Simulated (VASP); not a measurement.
Here is a VASP 6.6.1 calculation.

Contents of INCAR:

```
SYSTEM = FeNi
  PREC = Accurate
  ENCUT = 520
  EDIFF = 1E-7
  ISMEAR = 0
  SIGMA = 0.1
  LREAL = .False.
  LASPH = .True.
  NELM = 150
  ALGO = Normal
  ISIF = 2
  LWAVE = .False.
  LCHARG = .True.
  ISPIN = 2
  MAGMOM = 4 2
  LORBIT = 11
  LMAXMIX = 4
  GGA = PE
  LELF = .True.
  LVHAR = .True.
  NBANDS = 20
```

File KPOINTS:

```
regular mesh
0
Gamma
  6 6 6
  0 0 0
```

Contents of POSCAR:

```
FeNi
1.0
    2.5121800000      0.0000000000      0.0000000000
    0.0000000000      2.5121800000      0.0000000000
    0.0000000000      0.0000000000      3.5307590000
Fe Ni
1 1
Direct
    0.0000000000      0.0000000000      0.0000000000
    0.5000000000      0.5000000000      0.5000000000
```

Potentials or basis: VASP PAW PBE potentials, release 64 (Fe, Ni).

Run with:

```console
$ cat potpaw_PBE.64/Fe/POTCAR potpaw_PBE.64/Ni/POTCAR > POTCAR
$ mpirun -np 1 vasp_std > vasp.out
```

What does it give for the net moment?

3.32 μB per cell.

Predict the band gap on the k mesh.

none (metal or under the smearing width).

Stress tensor (GPa, compression positive):
```
2.54 0.00 0.00
0.00 2.54 0.00
0.00 0.00 5.43
```

Caveat: the k mesh is coarse (spacing up to 0.42 Å⁻¹), so the values aren't converged.

Time and hardware: the PBE single point behind this (2 atoms in its input) took 34 s (wall time) on one MPI rank of Intel Xeon Platinum 8259CL (Skylake/Cascade Lake). The host was shared with other jobs, which can slow a run.
